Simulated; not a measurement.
# CsLiWO4: normal modes, part 4 of 4

The task, for CsLiWO4: relax the cell and compute the harmonic modes.

DFT PBE, scalar-relativistic, plane waves, PAW.

## 5. Zero of the scan

input.yaml

```yaml
crystal:
  lattice:
    - [-2.9948440897, 2.9948440897, 4.2023053336]
    - [2.9948440897, -2.9948440897, 4.2023053336]
    - [2.9948440897, 2.9948440897, -4.2023053336]
  atoms:
    - { symbol: Cs, position: [0.0, 0.0, 0.0] }
    - { symbol: Li, position: [0.75, 0.25, 0.5] }
    - { symbol: W, position: [0.5, 0.5, 0.0] }
    - { symbol: O, position: [0.6140422154, 0.4380013845, 0.297537029] }
    - { symbol: O, position: [0.1404643555, 0.3165051864, 0.702462971] }
    - { symbol: O, position: [0.5619986155, 0.8595356445, 0.1760408309] }
    - { symbol: O, position: [0.6834948136, 0.3859577846, 0.8239591691] }
basis:
  ecutwfc: 420
kpoints:
  mp_grid: { grid: [6, 6, 6] }
hamiltonian:
  xc: pbe
scf:
  occupations: { method: gaussian, width: 0.05 }
output:
  forces: true
  stress: true
  eigenvalues: true
  write_density: true
  write_potential: true
  elf: true
  volumetric_format: npy
```

The run is started by

```sh
$ dft run input.yaml --threads 2 --pin off --max-ram 5120MiB --backend cpu --events-out ev --progress --plain --runs-dir out
```

Standard output:

```text
Warning: RAYON_NUM_THREADS=2 ignored (pool sized by the plan → 2); use --threads N
Engine: dft, aarch64-unknown-linux-gnu
Pseudopotentials: kind: paw
Pseudopotential: Cs, paw, valence charge 9, recommended cutoff 420 eV (normal), Cs.paw
Pseudopotential: Li, paw, valence charge 3, recommended cutoff 420 eV (normal), Li.paw
Pseudopotential: W, paw, valence charge 14, recommended cutoff 420 eV (normal), W.paw
Pseudopotential: O, paw, valence charge 6, recommended cutoff 420 eV (normal), O.paw
Functional definition: PBE
  parameter kappa = 0.804
  parameter beta = 0.06672455060314922
  exchange = pbe_x(kappa = kappa, mu = beta*pi^2/3)
  correlation = pbe_c(beta = beta)
Crystal: 7 atoms, lattice volume = 150.763 Å³
Basis set: ecut = 420 eV, 2911 PW (Γ), exchange–correlation on 80×80×80 points (8 copies of the dense FFT grid, shifted against one another)
Bands: 32, of which v1, the nominal top of the filled ones, is band 25 counted from 1 (24 counted from 0)
Symmetry: 4 space group operations
Space group: I-4 (ITA 82), of the structure as read, at distance tolerance 5.3e-5 Å
k-points: 36 of 216 (time reversal used)
Non-local potential: Cs, projectors of the file, l = 0: 3, l = 1: 2, l = 2: 2, l = 3: 2
Non-local potential: Li, projectors of the file, l = 0: 3, l = 1: 2, l = 2: 1
Non-local potential: W, projectors of the file, l = 0: 3, l = 1: 2, l = 2: 2, l = 3: 1
Non-local potential: O, projectors of the file, l = 0: 2, l = 1: 2, l = 2: 1
PAW form: soft (Blöchl's): semilocal exchange-correlation on the pseudo side does not see the compensation charge
PAW one-centre angular grid: Cs, 194 points (default); XC on 64 Gauss nodes
PAW one-centre angular grid: Li, 110 points (default); XC on 64 Gauss nodes
PAW one-centre angular grid: W, 590 points (default); XC on 64 Gauss nodes
PAW one-centre angular grid: O, 110 points (default); XC on 64 Gauss nodes
Initial density: superposition of atomic densities (neutral atoms: chi_scale 0, normalization atom), corrected by the library's trained network
Initial wavefunctions: pseudopotential atomic-orbital guess
Functional: x = pbe(κ = 0.804, μ = 0.2195149727645171), c = pbe(β = 0.06672455060314922)
SCF iter   1: F=—  HF=-18536.214672 eV  |F-HF|=—  |Δ(HF+E_count)|=         —  Δρ=1.08e-3  dr2=1.38e-3  ethr=1.77e-3  ⟨swp⟩=6.2  Hψ=5276  notcnv=0
preconditioner: auto → Resta (q_TF=auto, 2.270 Å⁻¹)  ε∞=3.4  [insulator: Δε(μ)=4.713 eV  Ē_g=12.423 eV  σ=0.050 eV  W_gap=1.00  n_scr=26 (ndim 8)  ℏωp=19.1 eV  f_vac=0.197  D(μ)=0.00/eV (n_scr^D=0)  ε∞_Penn≈3.4]
SCF iter   2: F=—  HF=-18536.216145 eV  |F-HF|=—  |Δ(HF+E_count)|=   1.47e-3  Δρ=5.36e-4  dr2=3.69e-4  ethr=2.75e-6  ⟨swp⟩=2.1  Hψ=2332  notcnv=0  defer=2
SCF iter   3: F=—  HF=-18536.216738 eV  |F-HF|=—  |Δ(HF+E_count)|=   5.93e-4  Δρ=3.24e-4  dr2=1.58e-4  ethr=7.38e-7  ⟨swp⟩=2.0  Hψ=1558  notcnv=0  defer=2
SCF iter   4: F=—  HF=-18536.216919 eV  |F-HF|=—  |Δ(HF+E_count)|=   1.81e-4  Δρ=1.09e-4  dr2=2.83e-5  ethr=3.16e-7  ⟨swp⟩=2.0  Hψ=1663  notcnv=0  defer=2
SCF iter   5: F=—  HF=-18536.216889 eV  |F-HF|=—  |Δ(HF+E_count)|=   2.98e-5  Δρ=3.55e-5  dr2=2.31e-6  ethr=5.65e-8  ⟨swp⟩=2.0  Hψ=1563  notcnv=0  defer=2
SCF iter   6: F=-18536.216890 eV  HF=-18536.216890 eV  |F-HF|=2.27e-8  |Δ(HF+E_count)|=   9.33e-7  Δρ=5.94e-6  dr2=6.90e-8  ethr=2.00e-10  ⟨swp⟩=12.1  Hψ=8833  notcnv=0
SCF 1 converged in 6 iterations: F = -18536.216890 eV  dr2 = 6.90e-8
WARN: The input density's exchange-correlation potential varies sharply where the density is thin. Do not read a vacuum level from v_tot or v_xc, or from such a field of the output density. On a cell that repeats whose density bears no net charge and no dipole along the vacuum's axis use v_es (v_loc + v_h of the components); under efield.dipole_correction with no amplitude use v_es + v_field, which holds any external_charges[].barrier, or the levels of the report's work_function block, which leave it out; under a non-zero efield.amplitude the vacuum is tilted and has no level; on a cell that repeats and bears such a dipole with no correction it is tilted too, and efield.dipole_correction with no amplitude gives each side of its ramp a level where efield: is served; in a cell that repeats whose density bears a net charge (total_charge, or a fill off its count) it is curved and has none; of a slab under crystal.periodic whose density bears no net charge use v_es, which has a level on each side, short of where the two are joined; of another it falls or rises all the way out and has none; of a slab beside external_charges read slab_vacuum_level instead, which it has where they leave it neutral. The grid or the basis barely resolves most such structure, and the values can differ between equally converged runs; as a rule a tighter scf.convergence.dr2_threshold does not remove it. Where the density itself ripples (under the LDA too) a higher basis.ecutwfc lessens it. The files hold the spikes' plane waves up to the density's cutoff. Files: v_tot and the like, and their columns of v_z.tsv (output.write_potential); v_xc and the like, and their columns of v_comp_z.tsv (output.write_potential_components); where files of the output density stand in their place, no point of their own thin density is over the threshold below, and this is of outcome.potential() and, of a run that writes arrays (npy), the arrays of these names. Measured: with its Gaussian average of σ = 0.25 Å subtracted twice, the exchange-correlation potential is over 0.1 eV at 67 of the grid points where the equally averaged density (valence and model cores) is under 1e-3 e/Å³, and 1.53 eV at the most among them, at an averaged density of 8.3e-4 e/Å³. See output.write_potential in the manual, Limitations
SCF converged after 6 iterations
Free energy (F): -18536.216890 eV
Harris-Foulkes:  -18536.216890 eV  (|F-HF|=2.27e-8)
Internal energy: -18536.216890 eV  (E = F + TS)
E sigma→0 (E₀):  -18536.216890 eV
Fermi energy:    4.387408 eV
--- Per-component energies (eV) ---
  E_band       = -590.752156
  E_kinetic    = 1309.233129
  E_local      = -4543.094776  (includes V_loc(G=0)·N_el)
  E_nonlocal   = 188.501706
  E_hartree    = 1753.525498
  E_xc         = -745.512460
  E_vxc        = -752.835850  (∫ρ·V_xc dr)
  E_paw        = -14281.426945  (= ΣΔE_a)
  E_vpaw       = -299.619811  (= ΣTr[D̂ρ^β])
  E_aug_tail   = 0.009772  (compensation charges beyond the density's cutoff)
  E_ewald      = -2217.452815
  E_smearing   = -0.000000  (= −TS)
  E_closure    = 0.000000  (closes the sum)
  Σ components = -18536.216890   (vs F -18536.216890, Δ=0.00e0)
--- Forces (eV/Å), atoms counted from 1 ---
  atom   1  Cs     0.00000000    -0.00000000     0.00000000
  atom   2  Li    -0.00000000     0.00000000     0.00000000
  atom   3  W     -0.00000000     0.00000000     0.00000000
  atom   4  O      0.00058471    -0.00294994    -0.00150281
  atom   5  O     -0.00058471     0.00294994    -0.00150281
  atom   6  O     -0.00294994    -0.00058471     0.00150281
  atom   7  O      0.00294994     0.00058471     0.00150281
  max |Σ_I F_I| component: 8.50e-17 eV/Å
--- Stress (GPa, compression-positive) ---
        0.001454       0.000001       0.000000
       -0.000001       0.001454       0.000000
        0.000000       0.000000      -0.003649
  P = ⅓ Tr σ = -0.0002 GPa (-0.002 kbar)
--- Band table (eV; the first three rows and the last of 36) ---
  k-point 0: bands = ["-70.8298", "-39.7314", "-35.3034", "-35.3034", "-35.3025", "-16.9376", "-14.1069", "-13.4746", "-13.4746", "-13.4604", "-3.7988", "-3.7988", "-3.7926", "-0.8967", "-0.8459", "-0.7962", "-0.7962", "-0.7497", "-0.6013", "0.8462", "0.8462", "0.9138", "1.9482", "2.0319", "2.0319", "6.7426", "7.3208", "7.4096", "8.8901", "8.8901", "9.0471", "9.9298"]
  k-point 1: bands = ["-70.8298", "-39.7314", "-35.3034", "-35.3034", "-35.3025", "-16.9340", "-14.0967", "-13.4924", "-13.4749", "-13.4587", "-3.8195", "-3.8058", "-3.7831", "-1.0246", "-0.8626", "-0.8574", "-0.7914", "-0.7655", "-0.4225", "0.7678", "1.0054", "1.0543", "1.8962", "1.9410", "1.9998", "7.0727", "7.3982", "7.4591", "8.7729", "8.9303", "9.0113", "9.9761"]
  k-point 2: bands = ["-70.8298", "-39.7314", "-35.3035", "-35.3034", "-35.3026", "-16.9277", "-14.0668", "-13.5363", "-13.4747", "-13.4562", "-3.8397", "-3.8211", "-3.7972", "-1.1536", "-0.9763", "-0.9071", "-0.7968", "-0.7018", "-0.2497", "0.7676", "1.2840", "1.3086", "1.7282", "1.8164", "1.9066", "7.2199", "7.5472", "8.0493", "8.6085", "8.8215", "9.0319", "10.2397"]
  k-point 35: bands = ["-70.8298", "-39.7314", "-35.3035", "-35.3035", "-35.3026", "-16.9235", "-14.0268", "-13.5685", "-13.4739", "-13.4739", "-3.8314", "-3.8178", "-3.8178", "-1.2255", "-1.0174", "-1.0174", "-0.9131", "-0.6693", "-0.1125", "1.0013", "1.4849", "1.4849", "1.5905", "1.7650", "1.7650", "7.1111", "7.5464", "8.4929", "8.6734", "8.8445", "8.8445", "9.8507"]
```

Wall time 18 s (2 threads of Arm Neoverse N1, shared host); peak memory 0.47 GiB.

Axes a, b and c in the maps are those of this run's conventional cell (a, b, c = 5.990, 5.990, 8.405 Å).

Density in a lattice plane of the grid's cell (edges 5.99 and 8.40 Å, at 0.000 of the third edge), which holds Cs and Li and W.

Ten even steps from ' ' (-0.07 e/Å³) to '@' (8.12 e/Å³):
```
  ....                          ....
....                              ..
                                    
                ..--..              
                ==@@==              
        ....    ..--..    ....      
      ::==--..          ..--==::    
......::==--..          ..--==::....
**++::......              ......::++
==**--                          --**
**++::                          ::++
....                              ..
                                    
                                    
                                    
                                    
                                    
....                              ..
  ....                          ....
    ..                          ..  
```
Columns run along the first of these edges and rows up along the second, over one cell in 18 and 20 even steps from the bottom left corner. Atoms in the plane (fractional): Cs at (0.00, 0.00), Li at (0.50, 0.75), W at (0.00, 0.50).

ELF in the same plane.

Ten even steps from '0' (0.00) to '9' (0.96):
```
258961000000016985
999730000000003799
875200000000000257
100000004740000000
001354109980145310
025788712721788752
126888850005888862
434878862026887843
664578751015787546
046235420002453264
676111100000111167
431000000000000013
111100000000000111
000000000000000000
000000000000000000
110000000000000001
876420000000002467
999851000000015899
259973000000037995
017972000000027971
```
Columns run along the first of these edges and rows up along the second, over one cell in 18 and 20 even steps from the bottom left corner. Atoms in the plane (fractional): Cs at (0.00, 0.00), Li at (0.50, 0.75), W at (0.00, 0.50).

Both are smooth fields of the valence electrons: close to the nuclei they are not physical.

The highest ELF values outside the cores: 0.87 beside O, off the lines to its neighbours, 0.6 Å from O; 0.86 in the shell around O, 0.6 Å from O.

The reference gives a free energy of -18536.2169 eV, pressure 0.00 GPa, largest force 0.003 eV/Å and gap on the mesh 4.71 eV.

## 6. Zone-centre phonons by finite displacements

Changes to input.yaml since step 5:

```diff
@@ -22,8 +22,8 @@
 output:
-  forces: true
-  stress: true
   eigenvalues: true
-  write_density: true
-  write_potential: true
-  elf: true
-  volumetric_format: npy
+phonons:
+  method: fd
+  supercell: [1, 1, 1]
+  amplitude: 0.02
+  eigenvectors: true
+  dielectric: false
```

The run is started by

```sh
$ dft run input.yaml --threads 2 --pin off --max-ram 5120MiB --backend cpu --events-out ev --progress --plain --runs-dir out
```

Standard output, shortened:

```text
Warning: RAYON_NUM_THREADS=2 ignored (pool sized by the plan → 2); use --threads N
[...]
[... 5 set-up lines as earlier in the session ...]
[...]
  largest component of a force at the reference: 3.0e-3 eV/Å
  ASR residual per site (eV/Å²): 1.81e-4 2.22e-4 2.87e-3 1.13e-3 1.13e-3 1.13e-3 1.13e-3
  Γ frequencies (cm⁻¹): 0.00 0.00 0.00 37.76 37.76 47.26 59.27 59.27 109.50 302.57 306.43 307.36 307.36 317.14 407.20 418.49 418.49 820.84 824.16 824.16 939.25
  density of states and harmonic sums: on the 13×13×15 q-mesh, interpolated from the force constants of a 1×1×1 supercell (no non-analytic term)
  largest difference from the sums on the solved wave vectors: F 6.49e-1 eV, S 8.57e-4 and C_V 2.08e-4 eV/K
[...]
```

Run time: 8.1 min. Hardware: 2 threads of Arm Neoverse N1, shared host; peak memory 0.73 GiB.

Wavenumbers in cm⁻¹, from the file of eigenvectors (i: imaginary; no LO–TO term): 1: 0, 2: 0, 3: 0, 4: 38, 5: 38, 6: 47, 7: 59, 8: 59, 9: 110, 10: 303, 11: 306, 12: 307, 13: 307, 14: 317, 15: 407, 16: 418, 17: 418, 18: 821, 19: 824, 20: 824, 21: 939. Three modes near zero are the rigid translations.

## 7. Results

This closing draws on all 4 parts. Changes of volume or cell count from the first structure of part 1.

| quantity | value |
| --- | --- |
| relaxed cell (conventional) | a = 5.990 Å, b = 5.990 Å, c = 8.405 Å, α = 90.00°, β = 90.00°, γ = 90.00° |
| space group (0.01 Å) | I-4 (No. 82) |
| volume | 21.54 Å³/atom |
| formation energy (elements from runs with the same settings, not shown) | -2.30 eV/atom |
| modes | 21 from 0 to 939 cm⁻¹ |

**Reading.** Relaxation lowered the volume by 4.9 %. No mode of this cell is imaginary beyond 10 cm⁻¹; other wave vectors were not probed. Spin-orbit coupling is left out, which matters for the bands of W.
